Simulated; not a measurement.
## Li3Sn: the change of energy above lowest point and pressure with volume scale

Results calculated with an electronic-structure code, not measured. Free energy against uniform scaling of the volume at fixed shape and fractions; periodic cell, basis, potentials, k mesh and filling as listed.

The cell before it is scaled or strained (space group Fm-3m, No. 225):
```
CELL_PARAMETERS angstrom
0.00000 3.27190 3.27190
3.27190 0.00000 3.27190
3.27190 3.27190 0.00000
ATOMIC_POSITIONS crystal
Li 0.25000 0.25000 0.25000
Li 0.75000 0.75000 0.75000
Li 0.50000 0.50000 0.50000
Sn 0.00000 0.00000 0.00000
```

Settings of every row: functional PBE; dispersion none; accuracy low; potentials PAW; wave cutoff 500 eV; density cutoff 2000 eV; k mesh 6x6x6; k shift 0x0x0; occupations fermi dirac; smearing width 0.02 eV; spin none.

Limits: coarse k mesh, up to 40 meV an atom off; loose SCF threshold; the cell comes from a prototype or a list of computed structures and needn't be the stable phase.

| row | volume scale | V (Å³/atom) | energy above lowest point (meV/atom) | pressure (GPa) |
| --- | --- | --- | --- | --- |
| 1 | 0.94 | 16.463 | 9.4 | 2.53 |
| 2 | 0.96 | 16.813 | 4.7 | 1.74 |
| 3 | 0.98 | 17.163 | 1.7 | 1.03 |
| 4 | 1 | 17.513 | 0.2 | 0.38 |
| 5 | 1.02 | 17.864 | 0 | -0.21 |
| 6 | 1.04 | 18.214 | ? | ? |
| 7 | 1.06 | 18.564 | 3.2 | -1.22 |

Question: what energy above lowest point and pressure should row 6 give?

Worked fit of energy above lowest point. Take u = (V_r/V)^(2/3) − 1 with V_r = 17.338 Å³ an atom, which is twice the finite (Eulerian) strain; such expansions in the strain, on which the Birch-Murnaghan equation of state is built, carry the rest volume and the bulk modulus. The shown rows have u = 0.03513, 0.02071, 0.00679, -0.00667, -0.01973, -0.04453. Least squares give energy above lowest point = 0.77 + 113 × u + 3768 × u² meV/atom; a straight line predicts inner rows, each left out in turn, worse (root mean square 2.4 against 0.023 meV/atom). All shown rows lie on it to the printed digit. Its lowest point lies at u = -0.0150, or V = 17.74 Å³ an atom, and the curvature there gives the bulk modulus at fixed shape and fractions, B = (4/9)(1 + u)² E″(u)/V = 29.4 GPa. The withheld row has u = -0.03233, so the fit gives 0.77 + 113 × (-0.03233) + 3768 × (-0.03233)² = 1.1 meV/atom.

The calculation gave 1 meV/atom. The fit lies 0.1 meV/atom (10 % of the value, 1.1 % of the column's range) above it, one unit of the last digit.

Worked fit of pressure. Take u = (V_r/V)^(2/3) − 1 with V_r = 17.338 Å³ an atom, which is twice the finite (Eulerian) strain; such expansions in the strain, on which the Birch-Murnaghan equation of state is built, carry the rest volume and the bulk modulus. The shown rows have u = 0.03513, 0.02071, 0.00679, -0.00667, -0.01973, -0.04453. Least squares give pressure = 0.696 + 48.15 × u + 115 × u² GPa; a straight line predicts inner rows, each left out in turn, worse (root mean square 0.072 against 0.0022 GPa). All shown rows lie on it to the printed digit. The pressure vanishes at u = -0.0150, or V = 17.74 Å³ an atom, and there the bulk modulus at fixed shape and fractions is B = −V dP/dV = (2/3)(1 + u) dP/du = 29.4 GPa. The withheld row has u = -0.03233, so the fit gives 0.696 + 48.15 × (-0.03233) + 115 × (-0.03233)² = -0.74 GPa.

The calculation gave -0.74 GPa. The fit meets it to the printed digit.

Cost: 7 timed runs behind this (inputs of 4 atoms) took 1.2 to 1.3 s of wall time each (median 1.2 s), on one thread of Arm Neoverse V1. The hosts were shared, so the times are rough. The program was a development build.
